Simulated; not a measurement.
**CaBr₂ (P4_2/mnm) under strain**

CaBr₂ (P4_2/mnm) from a database structure, relaxed with r2SCAN. The symmetry is P4_2/mnm (No. 136, tetragonal); conventional cell a = 6.810 Å, c = 4.359 Å, 33.69 Å³ an atom. Ca is surrounded by 6 Br at 2.90–2.91 Å; Br is surrounded by 3 Ca at 2.90–2.91 Å.

The axes x, y and z are those of this cell:
```yaml
crystal:
  lattice:
    - [6.81040, 0.00000, 0.00000]
    - [0.00000, 6.81040, 0.00000]
    - [0.00000, 0.00000, 4.35853]
  atoms:
    - { symbol: Ca, position: [0.00000, 0.00000, 0.00000] }
    - { symbol: Ca, position: [0.50000, 0.50000, 0.50000] }
    - { symbol: Br, position: [0.80189, 0.19811, 0.50000] }
    - { symbol: Br, position: [0.69811, 0.69811, 0.00000] }
    - { symbol: Br, position: [0.30189, 0.30189, 0.00000] }
    - { symbol: Br, position: [0.19811, 0.80189, 0.50000] }
```

Unstrained: The PBE gap is direct at Γ: 4.437 eV. The r2SCAN gap is direct at Γ: 4.996 eV. With HSE06 the gap is 5.746 eV and direct, at Γ. Meshes: PBE 4×4×6, r2SCAN 4×4×6, HSE06 2×2×4. Strains are changes of length per length. After each strain the atoms were relaxed again with r2SCAN in this cell and within any symmetry left, so distortions that break it or need a larger cell weren't tested; points keep the names that they have in the unstrained zone. Calculated for a static, non-magnetic cell.

Changes of the least gap in eV (an overlap counts as a negative gap):
```csv
strain,volume change (%),space group,PBE,r2SCAN,HSE06,"energy rise, r2SCAN (meV/atom)"
"epitaxial -0.32 % in the xy plane, free normal strain +0.19 %",-0.4,P4_2/mnm,+0.004,+0.003,+0.010,0.1
isotropic +4.12 % on every length,+12.9,P4_2/mnm,-0.257,-0.113,-0.406,39.9
"biaxial -5.31 % in x and y, z held",-10.3,P4_2/mnm,+0.039,+0.024,+0.065,43.8
```

Epitaxial -0.32 % in the xy plane, free normal strain +0.19 %. HSE06: the gap goes from 5.746 to 5.756 eV (+0.010 eV). Stress change with r2SCAN, compression positive: xx +0.16, yy +0.16, zz +0.04 GPa.

Isotropic +4.12 % on every length. HSE06: the gap goes from 5.746 to 5.340 eV (-0.406 eV). Stress change with r2SCAN, compression positive: xx -2.47, yy -2.47, zz -2.89 GPa. For HSE06, dE_g/d ln V = -3.4 eV over this step.

Biaxial -5.31 % in x and y, z held. HSE06: the gap goes from 5.746 to 5.811 eV (+0.065 eV). Stress change with r2SCAN, compression positive: xx +4.47, yy +4.47, zz +3.24 GPa.

Spin-orbit coupling is left out.

The meshes of the hybrids are coarse, so their gaps aren't converged to the digits shown.

Wall time of the runs with 6 atoms in the input: PBE single point (4 runs), 2.7 to 3.5 s each; r2SCAN single point (4 runs), 5.6 to 8 s each; HSE06 single point (4 runs), 33 to 42 s each. They ran on 4 threads of Arm Neoverse V1. Launch command: `dft run input.yaml --threads 4 --pin off --max-ram 4608MiB --backend cpu --events-out ev --progress --plain --runs-dir out`. The times give a sense of scale, and aren't a controlled comparison. The hosts were shared, and the program was a development build.
